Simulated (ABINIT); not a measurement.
Crystal: GeAs.

```
CELL_PARAMETERS angstrom
-1.86660 1.86660 3.02904
1.86660 -1.86660 3.02904
1.86660 1.86660 -3.02904
ATOMIC_POSITIONS crystal
As 0.41595 0.41595 0.00000
Ge 0.99805 0.99805 0.00000
```

Measurements of this composition are mostly on another form, of space group No. 12.

| Quantity | Value |
| --- | --- |
| Program | ABINIT 10.8.3 (patched build) |
| Task | single point |
| Functional | PBE |
| Potentials or basis | JTH PAW PBE v2.0 |
| Cutoff | 599 eV |
| k mesh | 10 × 10 × 10 |
| Occupations | fermi-dirac, width 0.05 eV |
| Spin | no spin polarisation |

On this cell: pressure -0.3 GPa; largest force 0.012 eV/Å; band gap on the k mesh none (metal or under the smearing width).

The same run follows on a disturbed copy (atoms moved at random, drawn with an rms of 0.05 Å):

```
CELL_PARAMETERS angstrom
-1.86660 1.86660 3.02904
1.86660 -1.86660 3.02904
1.86660 1.86660 -3.02904
ATOMIC_POSITIONS crystal
As 0.43549 0.40775 0.00484
Ge 0.01578 0.00211 0.02095
```

Task: What changes?

Result: The energy (extrapolated to zero smearing) moves by +2.9 meV/atom; pressure -0.4 GPa; largest force 0.206 eV/Å; band gap on the k mesh none (metal or under the smearing width).

Forces on the atoms (eV/Å):
```
As   0.165  0.011 -0.122
Ge  -0.165 -0.011  0.122
```

Stress tensor (GPa, compression positive):
```
 0.09  0.04  0.46
 0.04  0.04  0.03
 0.46  0.03 -1.27
```

Run times: of two timed runs behind this (PBE single point; inputs of 2 atoms), the shorter took 2 min of wall time and the longer 9.7 min, on one thread of Arm Neoverse V1. Launch command: `abinit run.abi > log 2>&1`. The hosts were shared with other jobs, which can slow a run.
